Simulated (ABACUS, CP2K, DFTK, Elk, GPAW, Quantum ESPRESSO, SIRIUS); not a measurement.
Cost and result for the bulk modulus of Ge

**What was measured.** The bulk modulus of Ge (Germanium) (Fd-3m) is reported as 75.8 GPa (arxiv:1908.00180). The runs below try to reproduce it.

```
CELL_PARAMETERS angstrom
0.00000 2.82891 2.82891
2.82891 0.00000 2.82891
2.82891 2.82891 0.00000
ATOMIC_POSITIONS crystal
Ge 0.75000 0.75000 0.75000
Ge 0.50000 0.50000 0.50000
```

```csv
rung,level,program and potentials,cutoff (eV),k mesh,smearing,core time,chip,bulk modulus (GPa),miss,notes
LDA,LDA,"GPAW, PAW data sets generated for this functional",600,8 × 8 × 8,fermi-dirac 0.05,-,Intel Xeon 6975P-C Granite Rapids,71.5,-5.7 %,-
GGA + dispersion,revPBE+D3(zero damping),"GPAW, the program's PAW data sets (release 1.2.1) made for this functional",600,8 × 8 × 8,fermi-dirac 0.05,-,Intel Xeon Platinum 8488C Sapphire Rapids,59.2,-21.9 %,-
GGA + dispersion,RPBE+D4,"GPAW, the program's PAW data sets (release 1.2.1) made for this functional",600,8 × 8 × 8,fermi-dirac 0.05,-,Arm Neoverse V2,65.7,-13.3 %,-
GGA + dispersion,PBEsol+D4,"GPAW, PAW data sets generated for this functional",600,8 × 8 × 8,fermi-dirac 0.05,-,Arm Neoverse V2,70.6,-6.9 %,-
GGA + dispersion,PBE+D3(zero damping),"GPAW, GPAW PAW data sets (gpaw-data 1.2.1)",600,8 × 8 × 8,fermi-dirac 0.05,-,Arm Neoverse V1,59.6,-21.4 %,-
GGA + dispersion,PBE+D4,"GPAW, GPAW PAW data sets (gpaw-data 1.2.1)",600,8 × 8 × 8,fermi-dirac 0.05,-,Arm Neoverse V1,64.6,-14.8 %,-
GGA + dispersion,PBE+D3(BJ),"GPAW, GPAW PAW data sets (gpaw-data 1.2.1)",600,8 × 8 × 8,fermi-dirac 0.05,-,Intel Xeon Platinum 8259CL Skylake/Cascade Lake,62.8,-17.2 %,-
GGA + dispersion,BP86+D3(zero damping),"GPAW, PAW data sets generated for this functional",600,8 × 8 × 8,fermi-dirac 0.05,-,Intel Xeon Skylake/Cascade Lake,60.3,-20.4 %,-
meta-GGA,r2SCAN,"CP2K, POTENTIAL_UZH Ge GTH-SCAN-q4; TZVP-MOLOPT-SCAN-GTH basis",-,8 × 8 × 8,fermi-dirac 0.05,-,AMD EPYC 9R45 Zen 5,78.4,+3.4 %,atomic basis
GGA,Q2D,"Quantum ESPRESSO, PseudoDojo 0.4.1 SR PBE standard",1061,8 × 8 × 8,fermi-dirac 0.05,3.2 min,AMD EPYC 7B13 Zen 3,74.2,-2.1 %,potentials made for PBE
GGA,PBEsol,"SIRIUS, all-electron FP-LAPW, apw+lo standard",-,8 × 8 × 8,fermi-dirac 0.05,-,Arm Neoverse V2,68.1,-10.2 %,-
GGA,AM05,"SIRIUS, all-electron FP-LAPW, apw+lo standard",-,8 × 8 × 8,fermi-dirac 0.05,-,Arm Neoverse V1,66.8,-11.9 %,-
GGA,PBEsol,"ABACUS, PseudoDojo NC SR 0.4.1 PBEsol standard, plane waves",1075,8 × 8 × 8,fermi-dirac 0.05,-,Intel Xeon Platinum 8259CL Skylake/Cascade Lake,66.1,-12.8 %,-
GGA,PBEsol,"DFTK, SPMS 1.0 (PBE)",1225,5 × 5 × 5,fermi-dirac 0.05,-,Intel Xeon 6975P-C Granite Rapids,62.1,-18.1 %,coarse mesh; potentials made for PBE
GGA,PBEsol,"Elk, all-electron APW+lo, large basis",-,8 × 8 × 8,fermi-dirac 0.05,-,Arm Neoverse V1,66.3,-12.5 %,-
LDA,LDA,"DFTK, PseudoDojo SR LDA 0.4.1 stringent (LDA)",1687,5 × 5 × 5,fermi-dirac 0.05,-,Intel Xeon Skylake/Cascade Lake,63.6,-16.1 %,coarse mesh
```

Times are single runs on shared hosts, so they are rough; meshes, cutoffs and the tasks' sizes weigh on the time. Task: equation of state. All rows: no spin polarisation. Smearing widths are in eV. The cell comes from a database and isn't always the measured one. For a metal such meshes aren't converged. Meshes differ between rows, which moves values too. Meshes are those of the run's cell of 2 atoms unless a note names another. Misses use the values as printed. Runs on faulty files, with rough fits or with known faults for this quantity aren't shown. No row holds spin-orbit coupling.

By rung: LDA 71.5; GGA + dispersion 59.2 to 70.6; GGA 66.1 to 74.2; LDA on coarse meshes 63.6; GGA on coarse meshes 62.1; meta-GGA in atomic bases 78.4 (GPa). Measured: 75.8 GPa (arxiv:1908.00180). Closest, coarse meshes and atomic bases left aside, is Q2D (-2.1 %). The runs are for a static lattice, while measurements hold temperature and zero-point motion.

The version of Quantum ESPRESSO was 7.5.
